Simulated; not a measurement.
**Two states of NiF2**

```
CELL_PARAMETERS angstrom
4.65109 0.00000 3.08452
0.00000 4.65109 0.00000
4.65109 0.00000 -3.08452
ATOMIC_POSITIONS crystal
Ni 0.00000 0.00000 0.00000
Ni 0.50000 0.00000 0.50000
Ni 0.00000 0.50000 0.50000
Ni 0.50000 0.50000 0.00000
F 0.15178 0.30356 0.15178
F 0.65178 0.30356 0.65178
F 0.34822 0.80356 0.84822
F 0.84822 0.80356 0.34822
F 0.34822 0.69644 0.34822
F 0.84822 0.69644 0.84822
F 0.15178 0.19644 0.65178
F 0.65178 0.19644 0.15178
```

Method: r2SCAN; PAW, plane waves to 500 eV, 4×4×4 Γ-centred mesh, fermi-dirac occupations (width 0.0117 eV), atoms fixed. The cell carries a charge of +1 e on a uniform background.

State A: Ni1 up, Ni2 down, Ni3 up, Ni4 down (collinear spin). State B: Ni1 down, Ni2 down, Ni3 up, Ni4 up (collinear spin).

Task: Which state is lower, and how do they differ?

Result: State B is lower by 1.1 meV an atom at zero smearing. So small a gap isn't resolved on this mesh where a state is a metal.

```csv
state,free energy (meV/atom),largest moment in a small sphere (μB),net moment (μB/cell),gap on mesh (eV),pressure (GPa),largest force (eV/Å)
A,1.2,1.89,0.00,metal,n/a,0.06
B,0.0,1.88,0.00,metal,n/a,0.05
```

Origin: a database entry at a rescaled volume. Caveats: semilocal functionals often miss the gap of such magnets; the k mesh is coarse if the cell is a metal; charged cell with a uniform background.

Of two timed runs behind this (inputs of 12 atoms), the shorter took 1.9 min of wall time and the longer 4.4 min, on 2 threads of Arm Neoverse V2. Launch command: `dft run input.yaml --threads 2 --pin off --max-ram 5120MiB --backend cpu --events-out ev --progress --plain --runs-dir out`. The hosts were shared, and the program was a development build.
